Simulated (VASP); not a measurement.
GaP, 4 atoms in the cell. Symmetry: P6_3mc, No. 186, hexagonal system. The conventional cell has a = 3.842 Å, b = 3.842 Å, c = 6.333 Å, α = 90.00°, β = 90.00°, γ = 120.00°. Around Ga (site symmetry 3m) lie 4 P at 2.36 to 2.37 Å. P (site symmetry 3m) has 4 Ga at 2.36 to 2.37 Å as nearest neighbours. Measurements of this composition are mostly on another form, of space group No. 216.

```yaml
Program: VASP 6.6.1
Task: relaxation of cell and atoms
Functional: r2SCAN
Potentials_or_basis: VASP PAW PBE potentials, release 64 (Ga_d, P)
Cutoff: 600 eV
k_mesh: 8 × 8 × 4
Occupations: fermi-dirac, width 0.05 eV
Spin: no spin polarisation
Further_INCAR_settings: ALGO = Normal; EDIFF = 1e-06; IBRION = 2; EDIFFG = -0.02; NSW = 40; ISIF = 3
```

Potentials or basis: VASP PAW PBE potentials, release 64 (Ga_d, P).

Command:

```bash
$ cat potpaw_PBE.64/Ga_d/POTCAR potpaw_PBE.64/P/POTCAR > POTCAR
$ mpirun -np 1 vasp_std > vasp.out
```

Hardware: 1 thread of AMD EPYC 7R43 64-Core Processor (Zen 3) (shared host).

Problem. Estimate the wall time of this run.

Solution. Run time: 11 min on 1 thread of AMD EPYC 7R43 64-Core Processor (Zen 3), on a shared host, peak memory 0.23 GiB. Counts: scf iterations 21, k points 30, ion steps 1.
